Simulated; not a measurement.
## HfRu: what symmetry allows forces and stress to be

```yaml
crystal:
  lattice:
    - [3.38290, -0.19350, -0.19350]
    - [-0.19350, 3.38290, -0.19350]
    - [-0.19350, -0.19350, 3.38290]
  atoms:
    - { symbol: Hf, position: [0.97315, 0.97315, 0.97315] }
    - { symbol: Ru, position: [0.52685, 0.52685, 0.52685] }
```

Computed with DFT PBE, scalar-relativistic, plane waves, PAW.

Cutoff 420 eV; k points 12×12×12 on the computed 2-atom cell (Γ-centred); Gaussian smearing, width 0.10 eV; no spin polarisation.

This distorted cell has space group R3m, with 6 operations.

Without a calculation: in which directions can each atom feel a force?

A force must be left unchanged by every operation that keeps its atom in place, so it lies in the space that those operations leave fixed. Atoms that the group maps onto each other feel forces of one size.
```json
{"atom": "Hf1", "site symmetry": "3m", "operations at the site": "6", "equivalent to atom": "1", "allowed force (Cartesian)": "along (0.58, 0.58, 0.58)"}
{"atom": "Ru2", "site symmetry": "3m", "operations at the site": "6", "equivalent to atom": "2", "allowed force (Cartesian)": "along (0.58, 0.58, 0.58)"}
```

That leaves 2 independent force components of 6, tied by 1 condition that the forces sum to zero, so 1 remains. A relaxation in this cell that keeps the symmetry moves the atoms in these directions alone.

And the stress tensor?

It must be invariant under the point group, which leaves 2 independent components: xx = yy, xx = zz, yy = zz, yz = xz, yz = xy, xz = xy.

Do the computed values obey this?

Yes. Forces (eV/Å):
```
Hf1  1.620  1.620  1.620
Ru2 -1.620 -1.620 -1.620
```

Stress (GPa, compression positive, xx yy zz yz xz xy): -6.28 -6.28 -6.28 11.63 11.63 11.63. The program imposes the same operations on density, forces and stress, so this confirms the analysis and is no independent test of the calculation.

Spin–orbit coupling is left out, which can shift energies with elements as heavy as these.

The PBE single point behind this (2 atoms in its input) took 28 s on one thread (processor not recorded). Launch command: `dft run input.yaml --threads 1 --pin off --max-ram 1331MiB --backend cpu --events-out ev --progress --plain --runs-dir out`. The program was a development build.
